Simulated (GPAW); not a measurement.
CaF2:

```xyz
3
Lattice="3.7496 0.0000 0.0000 0.0000 3.7496 0.0000 0.0000 0.0000 3.0229" Properties=species:S:1:pos:R:3 pbc="T T T"
Ca    0.0000    0.0000    1.5114
F     1.8748    0.0000    0.0000
F     0.0000    1.8748    0.0000
```

The cell comes from a database or a generator and needn't be the stable form of this composition.

Program: GPAW 26.7.0. Alike in all runs: no spin polarisation; cell as given; cutoff (eV) 800; smearing fermi-dirac 0.05 eV.

Order these runs on this cell by their band gap on the k mesh, lowest first.
A. level r2SCAN; potentials or basis GPAW PAW data sets (gpaw-data 1.2.1), pw; k mesh 6 × 6 × 7; band path GXMGZRAZ,XR,MA; band points 100
B. level TB-mBJ; potentials or basis GPAW PAW data sets for LDA (gpaw-data 1.2.1), pw; k mesh 6 × 6 × 8
C. level PBE; potentials or basis GPAW PAW data sets (gpaw-data 1.2.1), pw; k mesh 7 × 7 × 9

C (5.22 eV), A (5.82 eV), B (7.14 eV).

Caveats: an odd mesh through Γ misses points on the zone boundary, where band edges often lie (some runs); a model potential gives levels but no total energy (some runs).

A k mesh can miss the band edges, odd and even meshes differently.

Wall times with 3 atoms in the input: PBE single point, 1.7 min; TB-mBJ single point, 4.7 min; r2SCAN band structure, 6.5 min. They ran on one thread of Intel Xeon at 2.5 GHz (Skylake/Cascade Lake). The times give a sense of scale, and aren't a controlled comparison. The hosts were shared with other jobs.
